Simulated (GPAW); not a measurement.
Runs of GPAW 26.7.0 on CaC2. The structure is tetragonal, space group I4/mmm (No. 139). Conventional cell: a = 3.869 Å, b = 3.869 Å, c = 6.404 Å, α = 90.00°, β = 90.00°, γ = 90.00°. Ca (site symmetry 4/mmm) is surrounded by 10 C at 2.58 to 2.81 Å. C (site symmetry 4mm) is surrounded by 1 C at 1.25 Å. The cell comes from a database or a generator and needn't be the stable form of this composition.

```tsv
level	gap on the mesh (eV)	pressure (GPa)	relaxed volume (Å³/atom)	largest force (eV/Å)
PBEsol+D3(BJ)+ATM	0.95	0.0	15.02	0.01
PBEsol+D3(BJ)	(b)	0.0	14.97	0.01
PBEsol	(a)	0.0	15.44	0.01
PBEsol+D3	1.00	0.0	15.22	0.01
PBEsol+D4	1.00	0.0	(c)	-
```

Alike in all rows: task relaxation of cell and atoms; potentials or basis PAW data sets generated in the run's folder for this functional, pw; no spin polarisation; cell relaxed; k mesh 6 × 6 × 6; cutoff (eV) 800; smearing fermi-dirac 0.05 eV.

Fill in the values left out.

(a) 1.07; (b) 0.93; (c) 15.21.

Caveats: the real-space grid changes only in steps as the cell moves.

A k mesh can miss the band edges.

Cost: 5 timed runs behind this (inputs of 3 atoms) took 3.4 to 8.2 min of wall time each (median 3.7 min), on one thread of Arm Neoverse V2. Of these: PBEsol+D3(BJ) cell relaxation, 3.4 min; PBEsol+D4 cell relaxation, 8.2 min. This isn't a like-for-like benchmark. The hosts were shared with other jobs, which can slow a run.
